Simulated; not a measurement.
Method: DFT PBE, scalar-relativistic, plane waves, PAW. All cells share a 420 eV cutoff and Γ-centred k meshes spaced at most about 0.3 Å⁻¹ (about 0.25 or finer for metals, 2π included). No spin polarisation.

All energies are static (0 K, no zero-point motion).

Compare these two cells of GePt, each relaxed at this level.

A.

```cif
data_structure
_symmetry_space_group_name_H-M 'Fm-3m'
_symmetry_Int_Tables_number 225
_cell_length_a 5.2122
_cell_length_b 5.2122
_cell_length_c 5.2122
_cell_angle_alpha 90.000
_cell_angle_beta 90.000
_cell_angle_gamma 90.000
_cell_volume 141.60
loop_
_atom_site_label
_atom_site_type_symbol
_atom_site_symmetry_multiplicity
_atom_site_Wyckoff_symbol
_atom_site_fract_x
_atom_site_fract_y
_atom_site_fract_z
_atom_site_occupancy
Ge1 Ge 4 a 0.00000 0.00000 0.00000 1
Pt1 Pt 4 b 0.50000 0.00000 0.00000 1
```

B.

```cif
data_structure
_symmetry_space_group_name_H-M 'P2_13'
_symmetry_Int_Tables_number 198
_cell_length_a 5.1229
_cell_length_b 5.1229
_cell_length_c 5.1229
_cell_angle_alpha 90.000
_cell_angle_beta 90.000
_cell_angle_gamma 90.000
_cell_volume 134.45
loop_
_atom_site_label
_atom_site_type_symbol
_atom_site_symmetry_multiplicity
_atom_site_Wyckoff_symbol
_atom_site_fract_x
_atom_site_fract_y
_atom_site_fract_z
_atom_site_occupancy
Ge1 Ge 4 a 0.81516 0.81516 0.81516 1
Pt1 Pt 4 a 0.19384 0.19384 0.19384 1
```

Problem. Which is lower in energy, and by how much?

Solution. B is lower, by 98 meV/atom. A has the rock salt type, space group Fm-3m (No. 225), 17.7 Å³/atom and no gap on its mesh; B has space group P2_13 (No. 198), 16.8 Å³/atom and no gap. The denser one is the lower, and pressure would at first widen the difference. In A, Ge is surrounded by 6 Pt at 2.61 Å; around Pt lie 6 Ge at 2.61 Å. In B, Ge is surrounded by 6 Pt at 2.59–2.68 Å, 6 Ge at 3.25 Å and 1 Pt at 3.36 Å; Pt is surrounded by 6 Ge at 2.59–2.68 Å, 6 Pt at 3.29 Å and 1 Ge at 3.36 Å. Both come from invented guesses. The lowest form computed isn't among them: it has the MnP type, space group Pnma (No. 62), 16.9 Å³/atom, is reached from a cell as deposited in COD and lies 168 meV/atom below the best shown.

Spin–orbit coupling, which can matter for Pt, is left out. Cells relaxed within their symmetry can be saddle points. Some types were kept out of the candidates beforehand, so the set may lack a known form.

Cell B gains its energy over rock salt without shorter Ge–Pt bonds: its six nearest contacts, at 2.59–2.68 Å, straddle the 2.61 Å of A. What changes is the bond angles and the packing of like atoms, although Ge–Ge at 3.25 Å and Pt–Pt at 3.29 Å are still too long for full bonds. Rock salt suits ionic compounds, whereas Ge and Pt differ little in electronegativity, so little Madelung energy holds the ideal octahedra in place. Lower symmetry probably allows better mixing of Pt d with Ge p states.

B has the space group of FeSi, but the seventh unlike contact, a true bond in that type, is 3.36 Å here, so B is better seen as a distorted rock salt. The preference for the MnP type agrees with the known structure of PtGe. That form is slightly less dense than B yet much lower in energy, so density alone doesn't set the order. The energy difference between A and B doesn't show whether a barrier separates them.
